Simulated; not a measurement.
A 6-atom cell of ZrNBr (R-3m) from a materials database, relaxed with r2SCAN+rVV10. It is trigonal, R-3m (No. 166); conventional cell a = 3.641 Å, c = 29.338 Å, 18.71 Å³ an atom. Zr is surrounded by 4 N at 2.15–2.16 Å and 3 Br at 2.89 Å; Br is surrounded by 3 Zr at 2.89 Å; N is surrounded by 4 Zr at 2.15–2.16 Å.

The axes x, y and z are those of this cell:
```yaml
crystal:
  lattice:
    - [1.82061, 1.05113, 9.77935]
    - [-1.82061, 1.05113, 9.77935]
    - [0.00000, -2.10226, 9.77935]
  atoms:
    - { symbol: Zr, position: [0.87761, 0.87761, 0.87761] }
    - { symbol: Zr, position: [0.12239, 0.12239, 0.12239] }
    - { symbol: Br, position: [0.61163, 0.61163, 0.61163] }
    - { symbol: Br, position: [0.38837, 0.38837, 0.38837] }
    - { symbol: N, position: [0.80392, 0.80392, 0.80392] }
    - { symbol: N, position: [0.19608, 0.19608, 0.19608] }
```

Unstrained: The PBE gap is indirect, 1.458 eV (Γ to k = (-0.057, 0.271, -0.391)), below the direct gap of 2.038 eV at k = (-0.057, 0.271, -0.391). r2SCAN gives an indirect gap of 1.740 eV, from Γ to k = (-0.057, 0.271, -0.391); the least direct gap is 2.355 eV at k = (-0.057, 0.271, -0.391). HSE06 gives an indirect gap of 2.363 eV, from Γ to k = (-0.057, 0.271, -0.391); the least direct gap is 3.061 eV at Γ–S₀ (0.99 of the way from Γ). Meshes: PBE 8×8×8, r2SCAN 8×8×8, HSE06 6×6×6. Strains are changes of length per length. After each strain the atoms were relaxed again with r2SCAN+rVV10 in this cell and within any symmetry left, so distortions that break it or need a larger cell weren't tested; points keep the names that they have in the unstrained zone. Calculated for a static, non-magnetic cell.

Q: Estimate what uniaxial +0.86 % along z, other directions held does to the gap.

A: PBE: the gap goes from 1.458 to 1.475 eV (+0.016 eV). r2SCAN: the gap goes from 1.740 to 1.756 eV (+0.016 eV). HSE06: the gap goes from 2.363 to 2.380 eV (+0.017 eV).

Q: Estimate what biaxial +2.66 % in x and y, z held does to the gap.

A: PBE: the gap goes from 1.458 to 1.522 eV (+0.063 eV); the edges go from Γ → (-0.057, 0.271, -0.391) to Γ → Γ–S₀ (0.98). r2SCAN: the gap goes from 1.740 to 1.803 eV (+0.063 eV); the edges go from Γ → (-0.057, 0.271, -0.391) to Γ → Γ–S₀ (0.98). HSE06: the gap goes from 2.363 to 2.446 eV (+0.083 eV); the edges go from Γ → (-0.057, 0.271, -0.391) to Γ → Γ–S₀ (0.98).

Q: Apply uniaxial +3.62 % along y, other directions held. How far does the gap move, against the unstrained cell?

A: PBE: the gap goes from 1.458 to 1.487 eV (+0.029 eV); the edges go from Γ → (-0.057, 0.271, -0.391) to Γ → (0.154, -0.154, -1/2). r2SCAN: the gap goes from 1.740 to 1.769 eV (+0.029 eV); the edges go from Γ → (-0.057, 0.271, -0.391) to Γ → (0.154, -0.154, -1/2).

The runs are scalar-relativistic, without spin-orbit coupling.

Where an edge lies off the special points, it is a point of the mesh or the k point where a search put PBE's edge or least direct gap, reused for the other functionals, whose own edges may lie a little apart.

Coordinates of k points refer to the reciprocal vectors of the primitive cell of the runs.

Wall time of the runs with 6 atoms in the input: PBE single point (4 runs), 3.8 to 9.8 s each; r2SCAN single point (4 runs), 8.2 to 17 s each; HSE06 single point (3 runs), 4.6 to 4.7 min each. They ran on 4 threads of Arm Neoverse V2. Launch command: `dft run input.yaml --threads 4 --pin off --max-ram 4608MiB --backend cpu --events-out ev --progress --plain --runs-dir out`. This isn't a like-for-like benchmark. The hosts were shared with other jobs. The program was a development build.
